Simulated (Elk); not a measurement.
## SnS under changes of volume

One of the cells (24.877 Å³/atom); the others are scaled copies at fixed shape and fractional positions:

```
CELL_PARAMETERS angstrom
0.00000 2.91921 2.91921
2.91921 0.00000 2.91921
2.91921 2.91921 0.00000
ATOMIC_POSITIONS crystal
Sn 0.50000 0.50000 0.50000
S 0.00000 0.00000 0.00000
```

Measurements of this composition are mostly on another form, of space group No. 62.

* Program: Elk 11.2.3 (patched build)
* Functional: PBE
* Potentials or basis: APW+lo converged
* rgkmax: 10
* k mesh: 8 × 8 × 8
* Occupations: fermi-dirac, width 0.05 eV
* Spin: no spin polarisation

```csv
volume (Å³/atom),energy over the lowest point (meV/atom),gap on the mesh (eV)
22.926,32.16,0.71
23.413,17.92,0.68
23.901,?,?
24.877,0.00,0.54
25.365,1.05,0.44
25.852,5.07,0.36
```

Problem. What does the run at 23.901 Å³/atom give?

Solution. Energy over the lowest point 8.08 meV/atom; gap on the mesh 0.66 eV.

Worked out: A Birch-Murnaghan fit of order 3 (a polynomial in V^(-2/3)) to the other rows has its minimum at 24.96 Å³/atom with B0 = V·E''(V) = 54 GPa and B' = 4.0. It gives 8.07 meV/atom at 23.901 Å³/atom, against the run's 8.08. A parabola through the other rows of the gap, of slope -2.2 eV per unit of ln V there, gives 0.65 eV, against the run's 0.66.

Energies are extrapolated to zero smearing.

Caveats: spin-orbit coupling is left out, which moves the levels of the heavy elements.

A mesh can miss the band edges.

Run times: 6 timed runs behind this (PBE equation of state; inputs of 2 atoms) took 38 to 44 s of wall time each (median 41 s), on 4 threads of Arm Neoverse N1. Launch command: `OMP_NUM_THREADS=4 elk`. The hosts were shared, so the times are rough.
